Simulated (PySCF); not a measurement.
A run of PySCF 2.14.0:

Contents of run.py:

```python
import json
import numpy as np
from pyscf.pbc import gto, scf, dft, df

cell = gto.Cell()
cell.basis = {'Be': 'DZVP-MOLOPT-SR-GTH-q4', 'Se': 'DZVP-MOLOPT-SR-GTH-q6'}
cell.pseudo = {'Be': 'GTH-PADE-q4', 'Se': 'GTH-PADE-q6'}
cell.fromfile('POSCAR', format='poscar')
cell.ke_cutoff = 400  # hartree
cell.exp_to_discard = 0.02
cell.precision = 1e-08
cell.space_group_symmetry = True
cell.symmorphic = False
cell.max_memory = 5040  # MB
cell.verbose = 4
cell.build()

res = {}
kpts = cell.make_kpts([4, 4, 4], space_group_symmetry=True, time_reversal_symmetry=True)
cell.space_group_symmetry = False  # the mesh holds the operations; no search on the supercells of the integral code
mf = dft.KRKS(cell, kpts, xc='pbe')
mf = mf.multigrid_numint()
mf = mf.smearing(sigma=0.00183747, method='fermi')  # hartree
mf.conv_tol = 1e-07
mf.max_cycle = 60

mf.kernel()
res.update(converged=bool(mf.converged), e_tot=mf.e_tot, nelec=cell.nelectron, nao=cell.nao, mesh=list(map(int, cell.mesh)), a=cell.lattice_vectors().tolist(), coords=cell.atom_coords().tolist(),
           mo_energy=[np.real(x).tolist() for x in mf.mo_energy], mo_occ=[np.real(x).tolist() for x in mf.mo_occ])
res.update(e_free=mf.e_free, e_zero=mf.e_zero)
res.update(kpts=kpts.kpts_scaled_ibz.tolist(), weights=kpts.weights_ibz.tolist())
res['parts'] = {k: float(np.real(v)) for k, v in mf.scf_summary.items() if np.isscalar(v)}
json.dump(res, open('results.json', 'w'))
if not mf.converged:
    raise SystemExit('SCF not converged')

print('levels (eV)')
for i, kp in enumerate(res['kpts'][:40]):
    print('k %7.4f %7.4f %7.4f  ' % tuple(kp), ' '.join('%.3f' % (x * 27.211386) for x in res['mo_energy'][i][:10]))

mf = mf.to_khf()  # unfold to the whole mesh
kpts = mf.kpts
# Mulliken populations
dm, s = np.asarray(mf.make_rdm1()), np.asarray(mf.get_ovlp())
sites = cell.aoslice_by_atom()[:, 2:]
tot = np.einsum('kij,kji->i', dm, s).real / len(kpts)
res['mulliken'] = [cell.atom_charge(i) - tot[a0:a1].sum() for i, (a0, a1) in enumerate(sites)]
print('Mulliken charges', np.round(res['mulliken'], 5))

# density of states, Gaussians of 0.15 eV
e = np.asarray(mf.mo_energy).real.reshape(1, -1) * 27.211386
ef = mf.get_fermi()
ef = np.max(ef) * 27.211386
x = np.arange(-15, 10.01, 0.1) + round(ef, 1)
dos = np.exp(-((x[:, None, None] - e) / 0.15) ** 2 / 2).sum(-1).T / (0.15 * np.sqrt(2 * np.pi) * len(kpts)) * 2
res.update(dos_e=x.tolist(), dos=dos.tolist())
for a, b in zip(x[::5], dos.T[::5]):
    print('%8.2f' % a, ' '.join('%9.4f' % y for y in b))
res['done'] = True
json.dump(res, open('results.json', 'w'))
```

The input POSCAR:

```
BeSe
1.0
    0.0000000000      2.5350000000      2.5350000000
    2.5350000000      0.0000000000      2.5350000000
    2.5350000000      2.5350000000      0.0000000000
Se Be
1 1
Direct
    0.7500000000      0.7500000000      0.7500000000
    0.0000000000      0.0000000000      0.0000000000
```

Potentials or basis: DZVP-MOLOPT-SR/GTH-PADE (potentials made for LDA).

The run is started by

```bash
$ OMP_NUM_THREADS=4 python -u run.py > log
```

Hardware: 4 threads of Arm Neoverse V1, on a shared host.

Q: Estimate the wall time of this run.

A: It took 100 s on 4 threads of Arm Neoverse V1 (shared host), peak memory 0.7 GiB. Counts: scf iterations 5, basis 19, k points 8.
